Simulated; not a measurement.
The system is TaN.

```
CELL_PARAMETERS angstrom
3.05000 0.00000 0.00000
-1.52500 2.64138 0.00000
0.00000 0.00000 4.94000
ATOMIC_POSITIONS crystal
Ta 0.33333 0.66667 0.00000
Ta 0.66667 0.33333 0.50000
N 0.33333 0.66667 0.38500
N 0.66667 0.33333 0.88500
```

```yaml
Program: an electronic-structure code
Task: relaxation of cell and atoms
Functional: r2SCAN
Potentials_or_basis: built-in PAW
Cutoff: "500 eV (not typed: the program's choice for these potentials)"
k_mesh: 10 × 10 × 6
Occupations: fermi-dirac, width 0.05 eV
Spin: no spin polarisation
Hubbard_terms: Ta d U = 5 eV
```

At the start: volume 9.95 Å³/atom.

Question: Where does the relaxation end?

Answer: It ends after 14 steps and the volume is 13.21 Å³/atom (+32.8 %); space group P6_3mc (No. 186, to 0.05 Å).

Step by step:
| step | energy change (eV) | largest force (eV/Å) | volume (Å³) |
| --- | --- | --- | --- |
| 1 | 0.0000 | 2.4022 | 39.80 |
| 2 | -3.5982 | 1.7659 | 45.55 |
| 3 | -4.9003 | 1.5767 | 49.28 |
| 4 | -5.5774 | 0.9329 | 51.85 |
| 5 | -5.9105 | 0.1483 | 53.23 |
| 6 | -6.0221 | 0.3976 | 53.16 |
| 7 | -6.0314 | 0.0155 | 52.77 |
| 8 | -6.0316 | 0.0066 | 52.72 |
| 9 | -6.0316 | 0.0048 | 52.69 |
| 10 | -6.0316 | 0.0002 | 52.71 |
| 11 | -6.0758 | 0.0030 | 52.71 |
| 12 | -6.0771 | 0.0033 | 52.83 |
| 13 | -6.0771 | 0.0003 | 52.84 |
| 14 | -6.0771 | 0.0001 | 52.84 |

Final structure:
```
CELL_PARAMETERS angstrom
3.14542 0.00000 0.00000
-1.57271 2.72401 0.00000
0.00000 0.00000 6.16651
ATOMIC_POSITIONS crystal
Ta 0.33333 0.66667 0.03214
Ta 0.66667 0.33333 0.53214
N 0.33333 0.66667 0.35286
N 0.66667 0.33333 0.85286
```

Caveat: the electronic state changed during the relaxation; the volume moved by over 15 %; the plane-wave basis is chosen anew once the cell has moved, so the energies of steps on either side of that aren't comparable; the PAW data sets come from PBE, with cores solved anew for the run's functional, which leaves a small shift of forces and pressure.

Time and hardware: the r2SCAN+U cell relaxation behind this (4 atoms in its input) took 77 s on 2 threads of Arm Neoverse V2, with a peak memory of 0.56 GiB. Launch command: `dft run input.yaml --threads 2 --pin off --max-ram 5632MiB --backend cpu --events-out ev --progress --plain --runs-dir out`. The host was shared, so the time is rough. The program was a development build.
